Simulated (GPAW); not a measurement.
# CSO (Cm) in GPAW: single point with LDA

Aim: the single point of CSO with LDA.

Everything below comes from runs of GPAW 26.7.0. Logs are shortened: lines on timing, memory, paths and dates and some standing lists are left out, and cuts for length are marked. The log counts tension as positive stress, the text compression.

**1. The structure**

Symmetry: Cm, No. 8, monoclinic system. Conventional cell: a = 5.201 Å, b = 7.256 Å, c = 4.245 Å, α = 90.00°, β = 102.67°, γ = 90.00°. S (site symmetry m) has 1 C at 1.56 Å as nearest neighbours. Around O (site symmetry m) lie 1 C at 1.18 Å. Around C (site symmetry m) lie 1 O at 1.18 Å.

The cell comes from a database or a generator and needn't be the stable form of this composition.

**2. Single point, LDA**

run.py

```python
from ase import Atoms
from ase.dft.bandgap import bandgap
from ase.io import write
from ase.units import GPa
from gpaw import GPAW, PW

atoms = Atoms(['S', 'O', 'C'],
              cell=[[2.600716, -3.627861, 0.0],
                    [2.600716, 3.627861, 0.0],
                    [-0.93099, 0.0, 4.141623]],
              scaled_positions=[[0.311682, 0.311682, 0.998505],
                                [0.783742, 0.783742, 0.436429],
                                [0.580387, 0.580387, 0.248345]],
              pbc=True)

calc = GPAW(mode=PW(600),
            xc='LDA',
            kpts={'size': (5, 5, 5), 'gamma': True},
            occupations={'name': 'fermi-dirac', 'width': 0.05},
            nbands=17,
            maxiter=120,
            txt='gpaw.txt')
atoms.calc = calc
energy = atoms.get_potential_energy()
forces = atoms.get_forces()
stress = atoms.get_stress()
calc.write('gs.gpw')
write('result.traj', atoms)
print(f'Energy: {energy:.6f} eV')
print('Forces (eV/A):')
print(forces.round(4))
print('Stress (GPa):', (stress / GPa).round(3))
print('Fermi level:', round(calc.get_fermi_level(), 4), 'eV')
print(f'Gap: {bandgap(calc)[0]:.4f} eV, direct: {bandgap(calc, direct=True)[0]:.4f} eV')
```

Potentials or basis: the program's PAW data sets (release 1.2.1) made for this functional, pw.

Run with:

```console
OMP_NUM_THREADS=1 python run.py
```

gpaw.txt:

```text
__  _  _
 | _ |_)|_||  |
 |__||  | ||/\| - 26.7.0

Input parameters:
  mode=PW(ecut=600.0),
  kpts=MonkhorstPack(size=(5, 5, 5), gamma=True),
  maxiter=120,
  nbands=17,
  occupations=Occupations(name='fermi-dirac', width=0.05),
  xc=XC(name='LDA')

Diagonalizing LCAO Hamiltonian
Converting LCAO to pw mode

       S

              O
            C

Atoms  # Å, Bohr magnetons
|   | symbol |        x |         y |        z |    initial magnetic moments |
|---|--------|----------|-----------|----------|-----------------------------|
| 0 |      S | 0.691595 | -0.000000 | 4.135431 | ( 0.0000,  0.0000,  0.0000) |
| 1 |      O | 3.670270 |  0.000000 | 1.807524 | ( 0.0000,  0.0000,  0.0000) |
| 2 |      C | 2.787637 | -0.000000 | 1.028551 | ( 0.0000,  0.0000,  0.0000) |

Unit cell  # Å
| periodic |         x |         y |        z |  lengths |     angles |
|----------|-----------|-----------|----------|----------|------------|
|      yes |  2.600716 | -3.627861 | 0.000000 | 4.463754 |  97.341326 |
|      yes |  2.600716 |  3.627861 | 0.000000 | 4.463754 |  97.341326 |
|      yes | -0.930990 |  0.000000 | 4.141623 | 4.244972 | 108.728558 |

Number of symmetries: 2
Symmetry operations  # r_c * U_cc + t_c -> r_c
|   | kind |            matrix            |
|---|------|------------------------------|
| 0 |  E   |  1, 0, 0,  0, 1, 0,  0, 0, 1 |
| 1 |  σ   |  0, 1, 0,  1, 0, 0,  0, 0, 1 |

BZ-sampling:
  Number of BZ points: 125
  Number of IBZ points: 39

  Monkhorst-Pack size: [5, 5, 5]
  Monkhorst-Pack shift: [0, 0, 0]

K-points  # in reciprocal-cell coordinates
|     |                                coordinates |     weight |
|-----|--------------------------------------------|------------|
|   0 | (  0.00000000,   0.00000000,   0.00000000) | 0.00800000 |
|   1 | (  0.00000000,   0.00000000,   0.20000000) | 0.01600000 |
|   2 | (  0.00000000,   0.00000000,   0.40000000) | 0.01600000 |
|   3 | (  0.20000000,  -0.20000000,   0.00000000) | 0.01600000 |
|   4 | (  0.20000000,  -0.20000000,   0.20000000) | 0.03200000 |
|   5 | (  0.20000000,  -0.20000000,   0.40000000) | 0.03200000 |
|   6 | (  0.20000000,   0.00000000,  -0.40000000) | 0.03200000 |
|   7 | (  0.20000000,   0.00000000,  -0.20000000) | 0.03200000 |
|   8 | (  0.20000000,   0.00000000,   0.00000000) | 0.03200000 |
|   9 | (  0.20000000,   0.00000000,   0.20000000) | 0.03200000 |
| ... |                                            |            |
|  38 | (  0.40000000,   0.40000000,   0.40000000) | 0.01600000 |

Plane wave coefficients: 2631
Cutoff: 600.0 eV

Spin-components: 1 (collinear spins)
Bands:           17
Projectors:      15
Spin-degeneracy: 2
Datatype:        complex128

Parallelization:
  kpt:    1
  domain: 1
  band:   1

Density:
  Valence electrons: 16.0
  Components: 1
  Grid points: [27 27 24]
  Charge: 0.0  # |e|

Potential:
  Grid points: [27 27 24]

species:
  S:
    name:    Sulfur
    Z:       16.0
    valence: 6
    core:    10
    charge:  0.0  # [|e|]
    compensation charges:
      type: gauss
      rc: 0.24  # [Å]
      lmax: 2
    cutoffs:
      filter: 1.77  # [Å]
      core: 1.66  # [Å]
    projectors
    | kind |    occ | energy [eV] | rcut [Å] |
    |------|--------|-------------|----------|
    |   3s |  2.000 |     -17.278 |    0.974 |
    |   3p |  4.000 |      -7.106 |    0.979 |
    |    s |        |       9.933 |    0.974 |
    |    p |        |      20.105 |    0.979 |
    |    d |        |       0.000 |    0.900 |

    Using partial waves for S as LCAO basis

  O:
    name:    Oxygen
    Z:       8.0
    valence: 6
    core:    2
    charge:  0.0  # [|e|]
    compensation charges:
      type: gauss
      rc: 0.21  # [Å]
      lmax: 2
    cutoffs:
      filter: 1.17  # [Å]
      core: 0.83  # [Å]
    projectors
    | kind |    occ | energy [eV] | rcut [Å] |
    |------|--------|-------------|----------|
    |   2s |  2.000 |     -23.752 |    0.688 |
    |   2p |  4.000 |      -9.195 |    0.598 |
    |    s |        |       3.459 |    0.688 |
    |    p |        |      18.016 |    0.598 |
    |    d |        |       0.000 |    0.619 |

    Using partial waves for O as LCAO basis

  C:
    name:    Carbon
    Z:       6.0
    valence: 4
    core:    2
    charge:  0.0  # [|e|]
    compensation charges:
      type: gauss
      rc: 0.20  # [Å]
      lmax: 2
    cutoffs:
      filter: 1.14  # [Å]
      core: 1.14  # [Å]
    projectors
    | kind |    occ | energy [eV] | rcut [Å] |
    |------|--------|-------------|----------|
    |   2s |  2.000 |     -13.639 |    0.635 |
    |   2p |  2.000 |      -5.414 |    0.635 |
    |    s |        |      13.573 |    0.635 |
    |    p |        |      21.797 |    0.635 |
    |    d |        |       0.000 |    0.635 |

    Using partial waves for C as LCAO basis

Reference energy: -13871.294550  # eV

eigensolver:
  PPCG
  Converge bands: occupied
  niter=2

density mixing:
  MSR1-Mixer
  Pratt-step length: 0.05
  Maximum mixing coefficient: 0.75
  Old densities: 10
  SVD Regularization: 0.005
  Good broyden scale: 1.0
  Trust region scale: 1.0
  Backstep threshold: 4.0
  History deletion threshold: 6.0
  Fourier metric: weight=20.0, sigma=0.015

occupation numbers:
  Fermi-Dirac:
    width: 0.0500  # eV

poisson solver:
  ecut: 4800.0  # eV

xc functional:
  name: None

convergence criteria:
- Maximum [total energy] change in last 3 cyles: 0.0005 eV / valence electron
- Maximum integral of absolute [dens]ity change: 0.0001 electrons / valence electron
- Maximum integral of absolute [eigenst]ate change: 4e-08 eV^2 / valence electron
maximum number of iterations: 120

SCF iterations
|iter     | |      energy | eigst |  dens |
|---------|-|-------------|-------|-------|
|iter:   1| |  -22.717179 | +0.52 |       |
|iter:   2| |  -22.425950 | -1.60 | -0.91 |
|iter:   3| |  -21.610305 | -1.50 | -0.97 |
|iter:   4| |  -21.585050 | -2.52 | -1.46 |
|iter:   5| |  -21.578160 | -3.08 | -1.79 |
|iter:   6| |  -21.577413c| -3.75 | -2.28 |
|iter:   7| |  -21.577329c| -5.06 | -2.81 |
|iter:   8| |  -21.577338c| -5.84 | -3.22 |
|iter:   9| |  -21.577338c| -7.21 | -3.93 |
|iter:  10| |  -21.577338c| -7.47c| -4.58c|

Converged in 10 steps
Energy contributions relative to reference atoms: (reference = -13871.294550)

Energy contributions:
  Kinetic:          21.405521
  Coulomb:         -24.573016
  Zero:              0.225963
  External:          0.000000
  Xc:              -18.635807
  Entropy:          -0.000000
  Spinorbit:         0.000000
  ----------------------------
  Free energy:     -21.577338
  Extrapolated:    -21.577338

dipole moment: (-2.959670, -0.000000, 12.584849)  # |e|*Ang

Fermi level: -0.567
Eigenvalues  # (at kpt = [0.000, 0.000, 0.000])
| band index |      eig [eV] | occ [0-2] |
|------------|---------------|-----------|
|          0 |       -23.378 |     2.000 |
|          1 |       -15.819 |     2.000 |
|          2 |        -8.932 |     2.000 |
|          3 |        -6.743 |     2.000 |
|          4 |        -6.677 |     2.000 |
|          5 |        -6.493 |     2.000 |
[... 9 lines left out ...]
|         15 |        10.366 |     0.000 |
|         16 |        11.950 |     0.000 |

Gap: 4.829 eV
Transition (v -> c):
  (s=0, k=26, n=7, [0.40, 0.00, 0.00]) -> (s=0, k=7, n=8, [0.20, 0.00, -0.20])
Direct/indirect transitions are different
Direct gap: 4.913 eV
Transition at: (s=0, k=7, n=7, [0.20, 0.00, -0.20])

Forces  # eV/Ang
|        x |       y |        z |
|----------|---------|----------|
|  0.09770 | 0.00000 |  0.08685 |  # S    0
| -0.90675 | 0.00000 | -0.79214 |  # O    1
|  0.80859 | 0.00000 |  0.70484 |  # C    2

Stress tensor  # eV/Ang^3
|        x |        y |        z |
|----------|----------|----------|
| 0.024856 | 0.000000 | 0.010847 |
| 0.000000 | 0.013166 | 0.000000 |
| 0.010847 | 0.000000 | 0.023132 |

# Writing to gs.gpw (mode='')
```

Run time: 32 s. Hardware: 1 thread of Arm Neoverse V1, shared host; peak memory 0.19 GiB.

What came out:

```yaml
Free_energy: -21.5773 eV
Pressure: -3.3 GPa
Largest_force: 1.204 eV/Å
Band_gap_on_the_k_mesh: 4.83 eV, indirect (least direct gap 4.91 eV)
```

Forces in eV/Å, atoms in the order of the input:
```
S    0.098  0.000  0.087
O   -0.907  0.000 -0.792
C    0.809  0.000  0.705
```

Stress tensor (GPa, compression positive):
```
-3.98  0.00 -1.74
 0.00 -2.11  0.00
-1.74  0.00 -3.71
```

Caveat: the cutoff is short for stress and forces, so pressures can be off by a GPa or more; an odd mesh through Γ misses points on the zone boundary, where band edges often lie.
